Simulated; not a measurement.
Wanted: the native input for a run.

| Item | Value |
| --- | --- |
| Task | single point |
| Functional | PBE |
| Potentials or basis | built-in PAW |
| Cutoff | 420 eV (not typed: the program's choice for these potentials) |
| k mesh | 8 × 8 × 5 |
| Occupations | gaussian, width 0.013 eV |
| Spin | no spin polarisation |

The system is TiAs.

```
CELL_PARAMETERS angstrom
3.68019 0.00000 0.00000
-1.84009 3.18714 0.00000
0.00000 0.00000 6.02367
ATOMIC_POSITIONS crystal
As 0.33333 0.66667 0.25000
As 0.66667 0.33333 0.75000
Ti 0.00000 0.00000 0.00000
Ti 0.00000 0.00000 0.50000
```

The cell is a database's computed one.

One way to write it, as run:

input.yaml

```yaml
crystal:
  lattice:
    - [3.6801875022, 0.0, 0.0]
    - [-1.8400937511, 3.1871358676, 0.0]
    - [0.0, 0.0, 6.02366704]
  atoms:
    - { symbol: As, position: [0.3333333333, 0.6666666667, 0.25] }
    - { symbol: As, position: [0.6666666667, 0.3333333333, 0.75] }
    - { symbol: Ti, position: [0.0, 0.0, 0.0] }
    - { symbol: Ti, position: [0.0, 0.0, 0.5] }
hamiltonian:
  xc: pbe
  pseudopotentials: { kind: paw }
kpoints:
  mp_grid: { grid: [8, 8, 5] }
scf:
  occupations: { method: gaussian, width: 0.013 }
output:
  forces: true
  stress: true
  eigenvalues: true
  write_density: true
  write_potential: true
  elf: true
  volumetric_format: npy
```

Potentials or basis: built-in PAW.

Command:

```console
$ dft run input.yaml --threads 2 --pin off --max-ram 5632MiB --backend cpu --events-out ev --progress --plain --runs-dir out
```

Results of the run:

```
Pressure               : 1.0 GPa
Band gap on the k mesh : none (metal or under the smearing width)
```

Wall time 0.81 s on 2 threads of AMD EPYC 9R45 96-Core Processor (Zen 5), on a shared host, peak memory 0.44 GiB.
